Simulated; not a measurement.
# Fixed-spin-moment curve of VS

The cell (4 atoms) is VS as an experimental structure (space group P6_3/mmc). The computed pressure is over 10 GPa in size, so the cell is far from the computed equilibrium volume (the chosen U may not suit it). Source: COD entry 9008922; it may be a high-temperature, high-pressure or metastable form.

```
V S
1.0
     3.36000    0.00000    0.00000
    -1.68000    2.90985    0.00000
     0.00000    0.00000    5.81300
V S
2 2
Direct
  0.00000 0.00000 0.00000
  0.00000 0.00000 0.50000
  0.33333 0.66667 0.25000
  0.66667 0.33333 0.75000
```

Site labels below count the atoms in this order, from 1.

The calculation used DFT, PBE+U, PAW, plane waves, scalar-relativistic.

```
Hubbard term (Dudarev form) : U − J = 3.4 eV on V d, on Löwdin-orthonormalised all-electron atomic orbitals
Plane-wave cutoff           : 420 eV
k-point mesh                : 7×7×4 (Γ-centred)
Occupations                 : Gaussian smearing, 0.05 eV
```

Moments by site are taken inside atomic spheres; the rest lies between them.

A static U favours moments and orbital order; the result depends on U and need not be the measured state.

For a metal this mesh leaves errors of several meV/atom.

Each run fixes N↑ − N↓ and starts with that moment spread in parallel over the V atoms; no search for lower states follows. F is the free energy per cell, and F(lowest) that of the lowest run, the runs with a free moment included. A row is the solution that its start led to, not a proven minimum at that M. The run at M = 0 starts without moments and gives the spin-unpolarised solution; a state with cancelling moments wasn't tried, and may lie lower. The program warns that the SCF threshold is loose for stress, so pressures can be off by 0.1 GPa or more.

The run at M = 4.00 μB took 2.5 s on 2 threads of Arm Neoverse V2, with other jobs on the host, peak memory 0.39 GiB.

| fixed M (μB/cell) | F − F(lowest) (meV/cell) | moments of V1 V2 (μB) | absolute moment (μB) | pressure (GPa) |
| --- | --- | --- | --- | --- |
| 0.00 | 2933 | 0.00 0.00 | 0.00 | 0.8 |
| 2.00 | 1137 | 0.83 0.83 | 3.51 | 23.4 |
| 4.00 | 858 | 1.70 1.70 | 4.17 | 16.5 |
| 6.00 | 0 | 2.41 2.41 | 6.09 | 31.3 |

The lowest fixed-moment run is the one at M = 6.00 μB (0 meV). With the constraint released: “parallel moments scaled by 0.1, free total moment [V1 0.20, V2 0.20 μB]” ends at 6.00 μB, 0 meV; “parallel moments, free total moment [V1 2.00, V2 2.00 μB]” ends at 6.00 μB, 0 meV. No free run was started from opposed moments. At M = 2.00 μB the absolute moment far exceeds M, as opposite spins partly cancel within or between atoms, so the M = 0 row needn't join the others.
